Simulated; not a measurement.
## ScCu₂ under pressure

Method: DFT PBE, scalar-relativistic, plane waves, PAW. Run with 420 eV cutoff, 18×18×18 k-mesh, Gaussian smearing of 0.10 eV, no spin polarisation.

Reference structure (relaxed):

```yaml
crystal:
  lattice:
    - [-1.65411, 1.65411, 4.18557]
    - [1.65411, -1.65411, 4.18557]
    - [1.65411, 1.65411, -4.18557]
  atoms:
    - { symbol: Sc, position: [0.00000, 0.00000, 0.00000] }
    - { symbol: Cu, position: [0.67319, 0.67319, 0.00000] }
    - { symbol: Cu, position: [0.32681, 0.32681, 0.00000] }
```

Cell and atoms are relaxed at each pressure within the symmetry of the start, at zero temperature, so transitions that lower the symmetry aren't seen. The k-mesh given is that at zero pressure and may differ at others. a, b and c are the lengths of the cell vectors above.

```
P (GPa) V (Å³/atom) V/V0  a (Å) b (Å) c (Å)
     -1        15.42  1.010  4.810  4.810  4.810
      0        15.27  1.000  4.795  4.795  4.795
      1        15.12  0.990  4.779  4.779  4.779
      4        14.72  0.964  4.741  4.741  4.741
     12        13.87  0.909  4.661  4.661  4.661
     25        12.89  0.844  4.556  4.556  4.556
     50        11.64  0.763  4.414  4.414  4.414
```

(1) What bulk modulus and pressure derivative fit these points?

Answers

(1) A third-order Birch–Murnaghan fit gives B0 = 102 GPa and B0' = 4.4.

Timing: 7 of the runs behind this (inputs of 3 atoms) needed 47 s to 2.4 min of wall time each (median 77 s), on one thread (processor not recorded). Of these: PBE cell relaxation, 2.3 min. The program was a development build.
